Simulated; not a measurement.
FeSb:

```
CELL_PARAMETERS angstrom
4.06000 0.00000 0.00000
-2.03000 3.51606 0.00000
0.00000 0.00000 5.13000
ATOMIC_POSITIONS crystal
Sb 0.66667 0.33333 0.75000
Sb 0.33333 0.66667 0.25000
Fe 0.00000 0.00000 0.50000
Fe 0.00000 0.00000 0.00000
```

* Program: an electronic-structure code
* Task: relaxation of cell and atoms
* Functional: PBEsol
* Potentials or basis: built-in PAW
* Cutoff: 420 eV (not typed: the program's choice for these potentials)
* k mesh: 8 × 8 × 5
* Occupations: fermi-dirac, width 0.05 eV
* Spin: collinear spin, ferromagnetic start
* Starting moments: [0.0, 0.0, 3.0, 3.0] μB

At the start: volume 18.31 Å³/atom.

Question: Where does the relaxation end?

Answer: It ends after 5 steps and the volume is 16.69 Å³/atom (-8.8 %); space group P6_3/mmc (No. 194, to 0.05 Å); moment 2.24 μB per cell.

The path:
```
step  energy change (eV)  largest force (eV/Å)  volume (Å³)
   1              0.0000                0.0000        73.23
   2             -0.2061                0.0000        65.23
   3             -0.2204                0.0000        67.30
   4             -0.2224                0.0000        66.76
   5             -0.2196                0.0000        66.76
```

Final structure:
```xyz
4
Lattice="3.9500 0.0000 0.0000 -1.9750 3.4208 0.0000 0.0000 0.0000 4.9410" Properties=species:S:1:pos:R:3 pbc="T T T"
Sb    1.9750    1.1403    3.7057
Sb    0.0000    2.2805    1.2352
Fe    0.0000    0.0000    2.4705
Fe    0.0000    0.0000    0.0000
```

Caveat: the plane-wave basis is chosen anew once the cell has moved, so the energies of steps on either side of that aren't comparable; only a ferromagnetic start was run, and an antiferromagnetic order may lie lower in energy; the PAW data sets come from PBE, with cores solved anew for the run's functional, which leaves a small shift of forces and pressure.

The PBEsol cell relaxation behind this (4 atoms in its input) took 40 s on 2 threads of Intel Xeon Platinum 8259CL (Skylake/Cascade Lake), with a peak memory of 0.54 GiB. Launch command: `dft run input.yaml --threads 2 --pin off --max-ram 5632MiB --backend cpu --events-out ev --progress --plain --runs-dir out`. The host was shared with other jobs. The program was a development build.
